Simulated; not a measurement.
# MnCN₂ (R-3m)

Computed with an electronic-structure code (plane waves, PAW): PBE+U, U_eff = 4.0 eV (Dudarev form) on Mn d, fully localised double counting, collinear spin, scalar-relativistic, 420 eV, PAW set soft_2, 7×7×7 mesh, Gaussian smearing of 0.05 eV.

```
Mn C N
1.0
     1.67915    0.96946    4.78227
    -1.67915    0.96946    4.78227
     0.00000   -1.93892    4.78227
Mn C N
1 1 2
Direct
  0.00000 0.00000 0.00000
  0.50000 0.50000 0.50000
  0.58547 0.58547 0.58547
  0.41453 0.41453 0.41453
```

The structure is that of a measured cell (COD), unrelaxed.

Cell and atoms stay fixed. Atoms count from 1 in the text and from 0 in parts of the program's output.

Two runs on this cell converged from different starts. The ends of their outputs, energies left out (λ are the eigenvalues of a shell's occupation matrix):

Run A:

```
Magnetization: 5.0000 μB (17.0000 up, 12.0000 down)
Absolute magnetization: 5.0000 μB (∫|ρ↑−ρ↓|, with the PAW one-centre terms)
Per-site moments (μB) at R_I (Å): [(4.28688, 0.93306), (0.03224, 0.50580), (0.02452, 0.50580), (0.02452, 0.50580)]
Fermi energy:    9.172154 eV
--- Forces (eV/Å), atoms counted from 1 ---
  atom   1  Mn     0.00000000     0.00000000     0.00000000
  atom   2  C      0.00000000     0.00000000     0.00000000
  atom   3  N      0.00000175    -0.00000462     0.44231288
  atom   4  N     -0.00000175     0.00000462    -0.44231288
--- Stress (GPa, compression-positive) ---
        4.061310       0.000013       0.000013
        0.000013       4.061300      -0.000002
        0.000013      -0.000002       7.840987
  P = ⅓ Tr σ = 5.3212 GPa (53.212 kbar)
--- Löwdin populations: 4 sites ---
  site symbol       q [e]    m [muB]
     0     Mn     13.6594     4.7388
     1      C      3.7002     0.0898
     2      N      5.7204     0.0738
     3      N      5.7204     0.0738
--- Occupation matrices: 1 shell (run DFT+U table (all-electron-ortho-atomic); ε = 6.66e-4) ---
  Mn0 d_3D up     Tr n = 4.9605  λ = 0.985 0.985 0.996 0.996 0.997
  Mn0 d_3D dn     Tr n = 0.2483  λ = 0.012 0.021 0.021 0.097 0.097
```

Run B:

```
Magnetization: 1.0000 μB (15.0000 up, 14.0000 down)
Absolute magnetization: 1.7587 μB (∫|ρ↑−ρ↓|, with the PAW one-centre terms)
Per-site moments (μB) at R_I (Å): [(0.90039, 0.93306), (0.00161, 0.50580), (-0.01351, 0.50580), (-0.01351, 0.50580)]
Fermi energy:    8.360178 eV
--- Forces (eV/Å), atoms counted from 1 ---
  atom   1  Mn     0.00000000     0.00000000     0.00000000
  atom   2  C      0.00000000     0.00000000     0.00000000
  atom   3  N      0.00000000    -0.26746362     1.07240749
  atom   4  N      0.00000000     0.26746362    -1.07240749
--- Stress (GPa, compression-positive) ---
       -9.551903       0.000000       0.000000
        0.000000      -5.054940       2.166363
        0.000000       2.166503      -0.420041
  P = ⅓ Tr σ = -5.0090 GPa (-50.090 kbar)
--- Löwdin populations: 4 sites ---
  site symbol       q [e]    m [muB]
     0     Mn     13.9050     1.0537
     1      C      3.6600     0.0065
     2      N      5.6203    -0.0309
     3      N      5.6203    -0.0309
--- Occupation matrices: 1 shell (run DFT+U table (all-electron-ortho-atomic); ε = 7.57e-3) ---
  Mn0 d_3D up     Tr n = 3.2505  λ = 0.114 0.159 0.991 0.993 0.994
  Mn0 d_3D dn     Tr n = 2.2094  λ = 0.024 0.082 0.131 0.984 0.989
```

**Question.** Which run lies higher in energy, by how much, and why?

**Answer.** Run B, by 622.5 meV/atom. Run B has 5 filled d spin orbitals, 1 more of one spin than of the other, a gap of 1.19 eV and a whole-number cell moment of 1 μB, as a collinear insulator must have; run A has 5 d electrons in filled orbitals, 5 of them unpaired, the high-spin filling, a gap of 2.11 eV and a whole-number cell moment of 5 μB, as a collinear insulator must have. Run B kept 4 symmetry operations, run A 2. On Mn1, N↑ − N↓ is 1.04 in size in run B against 4.71 in run A: with fewer parallel spins, run B lacks part of the exchange energy behind Hund's first rule. With J = 0 the Hubbard energy is (U/2) Σ λ(1 − λ), a penalty on fractional natural occupations. The sums Σ λ(1 − λ) over the cell's shells are 0.27 for run A and 0.50 for run B, which at U/2 = 2.00 eV give 0.53 and 0.99 eV per cell. Of the difference of 2.49 eV per cell, the Hubbard term gives 0.46 eV and all other terms 2.03 eV, so the Hubbard term itself makes little of it, though U shapes both states. The other terms are taken on each state's own density, so they aren't the result of a run without U.

With one Mn ion in the cell, Mn moments can't oppose each other.

In the lower state the fixed cell carries a pressure of 5.3 GPa and forces up to 0.44 eV/Å; relaxing would change energies and could change the order of close states.

Run B started from: random orbitals: single harmonics, lower spin (3+2 electrons), moments Mn1 1.00 μB, occupations held until the density converged. Run A started from: random orbitals: random mixtures, one electron fewer, moments Mn1 4.00 μB, occupations held until the density converged. At this level the cell was started in 6 ways. Run A holds the lowest state found for this cell, which doesn't make it the ground state. The value of U was drawn from a range and not derived for this compound; another value can change gaps, moments and the order of states. Gaps are Kohn–Sham gaps over the k-mesh alone and may be smaller between its points.

Timing: 11 timed runs behind this (inputs of 4 atoms) took 5.5 to 48 s of wall time each (median 9.2 s), on 2 threads of Intel Xeon Platinum 8488C (Sapphire Rapids). Launch command: `dft run input.yaml --threads 2 --pin off --max-ram 3072MiB --backend cpu --events-out ev --progress --plain --runs-dir out`. The hosts were shared with other jobs. The program was a development build.
